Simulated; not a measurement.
# Energy, volume and coordination in ErB2C2

All numbers below come from an electronic-structure code, DFT PBE, scalar-relativistic, plane waves, PAW, and for the lanthanide a 4f-in-core norm-conserving potential. All cells share a 770 eV cutoff and Γ-centred k meshes spaced at most about 0.3 Å⁻¹ (about 0.25 or finer for metals, 2π included). No spin polarisation.

Temperature and zero-point effects are left out. Rows are sorted by volume; energies count from the lowest form computed. Coordination counts C atoms around B and Er (those within 1.25 times the shortest such distance or 1.15 times the sum of covalent radii, 1.27 where that leaves under three; a plus sign parts nearer from farther groups).

| row | form | source | atoms | coordination | V (Å³/atom) | gap on mesh (eV) | ΔE (meV/atom) |
| --- | --- | --- | --- | --- | --- | --- | --- |
| 1 | P-3m1 | invented | 5 | Er 6, B 4 | 8.6 | 0 | 442 |
| 2 | Fddd | invented | 10 | Er 6, B 4 | 8.7 | 0 | 564 |
| 3 | P4/mbm | COD | 10 | Er 8, B 3 | 10.0 | 0 | 0 |
| 4 | P-3m1 | invented | 5 | Er 6, B 3 | 10.7 | 0 | 482 |
| 5 | Pmma | invented | 10 | Er 4+4, B 2 | 11.8 | 0 | ? |

The cell of row 5:

```yaml
crystal:
  lattice:
    - [6.07937, 0.00000, 0.00000]
    - [0.00000, 3.35429, 0.00000]
    - [0.00000, 0.00000, 5.78559]
  atoms:
    - { symbol: Er, position: [0.25000, 0.00000, 0.91484] }
    - { symbol: Er, position: [0.75000, 0.00000, 0.08516] }
    - { symbol: B, position: [0.25000, 0.50000, 0.29253] }
    - { symbol: B, position: [0.75000, 0.50000, 0.70747] }
    - { symbol: B, position: [0.00000, 0.50000, 0.50000] }
    - { symbol: B, position: [0.50000, 0.50000, 0.50000] }
    - { symbol: C, position: [0.48871, 0.50000, 0.24220] }
    - { symbol: C, position: [0.98871, 0.50000, 0.75780] }
    - { symbol: C, position: [0.01129, 0.50000, 0.24220] }
    - { symbol: C, position: [0.51129, 0.50000, 0.75780] }
```

Problem. How far above the lowest form does the open row lie?

Solution. 0.58 eV/atom, which puts it above row 2, the highest in the table. The shortest distance is 1.48 Å (B–C) in row 5 and 1.52 Å (B–C) in the lowest form (row 3). Row 5 holds B–B chains (shortest 1.94 Å); in the lowest form (row 3) the shortest B–B distance is 2.06 Å, near bonding range too.

The lowest form is a structure that the Crystallography Open Database (COD) lists.

The k mesh leaves some 4 meV/atom of noise in the energy of each metallic cell. In P-3m1 at 8.6 Å³/atom, P-3m1 at 10.7 Å³/atom an odd number of valence electrons (the lanthanide is held trivalent, its 4f shell in the core) allows no gap without spin; another valence of the lanthanide, a larger cell or a magnetic state could open one. Cells relaxed within their symmetry can be saddle points. Some structure types and database cells were kept out of the candidates from the start, so a known form may be missing.

The lanthanide is trivalent by construction, without f bands, f moments or other valences.
